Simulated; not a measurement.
## Bands of Th

```xyz
1
Lattice="0.0000 2.5421 2.5421 2.5421 0.0000 2.5421 2.5421 2.5421 0.0000" Properties=species:S:1:pos:R:3 pbc="T T T"
Th    0.0000    0.0000    0.0000
```

The conventional cell has a = 5.084 Å, b = 5.084 Å, c = 5.084 Å, α = 90.00°, β = 90.00°, γ = 90.00°. Th (atom 1) is surrounded by 12 Th at 3.60 Å.

The cell is COD entry 9008485, as deposited and not checked against the literature; nothing was relaxed.

No spin–orbit coupling, which matters for the heavy atoms here.

The calculation used DFT, r2SCAN, all-electron LAPW, scalar-relativistic.

Numerical set-up: a Γ-centred 11×11×11 k mesh, Fermi–Dirac smearing of 0.05 eV, basis error target 1 meV/atom, no spin polarisation.

Points in fractions of the reciprocal vectors of this cell: Γ (0, 0, 0), X (0.5, 0, 0.5), U (0.625, 0.25, 0.625), K (0.375, 0.375, 0.75), L (0.5, 0.5, 0.5), W (0.5, 0.25, 0.75). The path joins them by straight lines in the order Γ–X–U–K–Γ–L–W–X; legs that retrace an earlier one aren't tabulated. Energies are in eV from the Fermi level.

(1) Metal or insulator at this level of theory?

(2) Tabulate bands 10 to 16, counted from the lowest band of the run, along the path.

Answers

(1) No gap opens: metallic or semimetallic.

(2) 
```json
{"k (1/Å)": "0.00", "point": "Γ", "band 10": "-17.11", "band 11": "-17.11", "band 12": "-17.11", "band 13": "-5.02", "band 14": "0.54", "band 15": "1.31", "band 16": "1.31"}
{"k (1/Å)": "0.25", "point": "", "band 10": "-17.39", "band 11": "-17.20", "band 12": "-17.20", "band 13": "-4.41", "band 14": "-0.20", "band 15": "1.44", "band 16": "1.44"}
{"k (1/Å)": "0.49", "point": "", "band 10": "-18.03", "band 11": "-17.43", "band 12": "-17.43", "band 13": "-3.02", "band 14": "-1.16", "band 15": "0.63", "band 16": "1.76"}
{"k (1/Å)": "0.74", "point": "", "band 10": "-18.69", "band 11": "-17.69", "band 12": "-17.69", "band 13": "-2.48", "band 14": "-1.93", "band 15": "0.94", "band 16": "2.09"}
{"k (1/Å)": "0.99", "point": "", "band 10": "-19.17", "band 11": "-17.90", "band 12": "-17.90", "band 13": "-3.05", "band 14": "-2.42", "band 15": "2.09", "band 16": "2.29"}
{"k (1/Å)": "1.24", "point": "X", "band 10": "-19.33", "band 11": "-17.97", "band 12": "-17.97", "band 13": "-3.34", "band 14": "-2.58", "band 15": "2.34", "band 16": "2.36"}
{"k (1/Å)": "1.32", "point": "", "band 10": "-19.32", "band 11": "-18.00", "band 12": "-17.96", "band 13": "-3.28", "band 14": "-2.52", "band 15": "2.33", "band 16": "2.34"}
{"k (1/Å)": "1.41", "point": "", "band 10": "-19.28", "band 11": "-18.09", "band 12": "-17.94", "band 13": "-3.14", "band 14": "-2.32", "band 15": "2.25", "band 16": "2.29"}
{"k (1/Å)": "1.50", "point": "", "band 10": "-19.21", "band 11": "-18.22", "band 12": "-17.90", "band 13": "-2.96", "band 14": "-1.96", "band 15": "2.13", "band 16": "2.13"}
{"k (1/Å)": "1.59", "point": "", "band 10": "-19.11", "band 11": "-18.38", "band 12": "-17.85", "band 13": "-2.75", "band 14": "-1.46", "band 15": "1.90", "band 16": "1.96"}
{"k (1/Å)": "1.67", "point": "U", "band 10": "-18.99", "band 11": "-18.54", "band 12": "-17.79", "band 13": "-2.53", "band 14": "-0.87", "band 15": "1.58", "band 16": "1.76"}
{"k (1/Å)": "1.82", "point": "", "band 10": "-18.93", "band 11": "-18.58", "band 12": "-17.80", "band 13": "-2.23", "band 14": "-0.57", "band 15": "1.03", "band 16": "1.53"}
{"k (1/Å)": "1.98", "point": "", "band 10": "-18.90", "band 11": "-18.55", "band 12": "-17.86", "band 13": "-1.66", "band 14": "-0.51", "band 15": "0.45", "band 16": "1.24"}
{"k (1/Å)": "2.13", "point": "", "band 10": "-18.90", "band 11": "-18.55", "band 12": "-17.86", "band 13": "-1.66", "band 14": "-0.51", "band 15": "0.45", "band 16": "1.24"}
{"k (1/Å)": "2.28", "point": "", "band 10": "-18.93", "band 11": "-18.58", "band 12": "-17.80", "band 13": "-2.23", "band 14": "-0.57", "band 15": "1.03", "band 16": "1.53"}
{"k (1/Å)": "2.43", "point": "K", "band 10": "-18.99", "band 11": "-18.54", "band 12": "-17.79", "band 13": "-2.53", "band 14": "-0.87", "band 15": "1.58", "band 16": "1.76"}
{"k (1/Å)": "2.69", "point": "", "band 10": "-18.89", "band 11": "-18.53", "band 12": "-17.57", "band 13": "-1.75", "band 14": "0.09", "band 15": "0.40", "band 16": "1.74"}
{"k (1/Å)": "2.95", "point": "", "band 10": "-18.81", "band 11": "-17.99", "band 12": "-17.36", "band 13": "-1.51", "band 14": "-0.47", "band 15": "-0.24", "band 16": "1.52"}
{"k (1/Å)": "3.22", "point": "", "band 10": "-18.24", "band 11": "-17.52", "band 12": "-17.21", "band 13": "-2.88", "band 14": "-0.67", "band 15": "0.66", "band 16": "1.48"}
{"k (1/Å)": "3.48", "point": "", "band 10": "-17.49", "band 11": "-17.22", "band 12": "-17.13", "band 13": "-4.35", "band 14": "-0.16", "band 15": "1.33", "band 16": "1.35"}
{"k (1/Å)": "3.74", "point": "Γ", "band 10": "-17.11", "band 11": "-17.11", "band 12": "-17.11", "band 13": "-5.02", "band 14": "0.54", "band 15": "1.31", "band 16": "1.31"}
{"k (1/Å)": "3.95", "point": "", "band 10": "-17.39", "band 11": "-17.14", "band 12": "-17.14", "band 13": "-4.57", "band 14": "0.01", "band 15": "1.35", "band 16": "1.35"}
{"k (1/Å)": "4.17", "point": "", "band 10": "-18.06", "band 11": "-17.22", "band 12": "-17.22", "band 13": "-3.59", "band 14": "-0.31", "band 15": "1.36", "band 16": "1.36"}
{"k (1/Å)": "4.38", "point": "", "band 10": "-18.78", "band 11": "-17.31", "band 12": "-17.31", "band 13": "-3.05", "band 14": "0.45", "band 15": "1.10", "band 16": "1.23"}
{"k (1/Å)": "4.60", "point": "", "band 10": "-19.31", "band 11": "-17.39", "band 12": "-17.39", "band 13": "-3.06", "band 14": "0.82", "band 15": "1.06", "band 16": "1.06"}
{"k (1/Å)": "4.81", "point": "L", "band 10": "-19.50", "band 11": "-17.42", "band 12": "-17.42", "band 13": "-3.11", "band 14": "0.72", "band 15": "0.99", "band 16": "0.99"}
{"k (1/Å)": "4.99", "point": "", "band 10": "-19.45", "band 11": "-17.56", "band 12": "-17.45", "band 13": "-2.82", "band 14": "-0.05", "band 15": "1.13", "band 16": "1.73"}
{"k (1/Å)": "5.16", "point": "", "band 10": "-19.30", "band 11": "-17.90", "band 12": "-17.56", "band 13": "-2.07", "band 14": "-0.79", "band 15": "1.49", "band 16": "1.64"}
{"k (1/Å)": "5.33", "point": "", "band 10": "-19.08", "band 11": "-18.30", "band 12": "-17.72", "band 13": "-1.30", "band 14": "-1.19", "band 15": "0.90", "band 16": "1.50"}
{"k (1/Å)": "5.51", "point": "", "band 10": "-18.84", "band 11": "-18.60", "band 12": "-17.93", "band 13": "-1.55", "band 14": "-0.42", "band 15": "0.25", "band 16": "1.08"}
{"k (1/Å)": "5.68", "point": "W", "band 10": "-18.71", "band 11": "-18.71", "band 12": "-18.04", "band 13": "-1.61", "band 14": "-0.01", "band 15": "-0.01", "band 16": "0.78"}
{"k (1/Å)": "5.81", "point": "", "band 10": "-18.91", "band 11": "-18.49", "band 12": "-18.04", "band 13": "-1.88", "band 14": "-0.83", "band 15": "0.83", "band 16": "1.06"}
{"k (1/Å)": "5.93", "point": "", "band 10": "-19.09", "band 11": "-18.29", "band 12": "-18.02", "band 13": "-2.41", "band 14": "-1.56", "band 15": "1.55", "band 16": "1.58"}
{"k (1/Å)": "6.06", "point": "", "band 10": "-19.22", "band 11": "-18.12", "band 12": "-18.00", "band 13": "-2.90", "band 14": "-2.11", "band 15": "2.02", "band 16": "2.04"}
{"k (1/Å)": "6.18", "point": "", "band 10": "-19.31", "band 11": "-18.01", "band 12": "-17.98", "band 13": "-3.23", "band 14": "-2.46", "band 15": "2.28", "band 16": "2.30"}
{"k (1/Å)": "6.30", "point": "X", "band 10": "-19.33", "band 11": "-17.97", "band 12": "-17.97", "band 13": "-3.34", "band 14": "-2.58", "band 15": "2.34", "band 16": "2.36"}
```

Cost: the run behind this took 14 s of wall time on one thread (processor not recorded). The program was a development build.
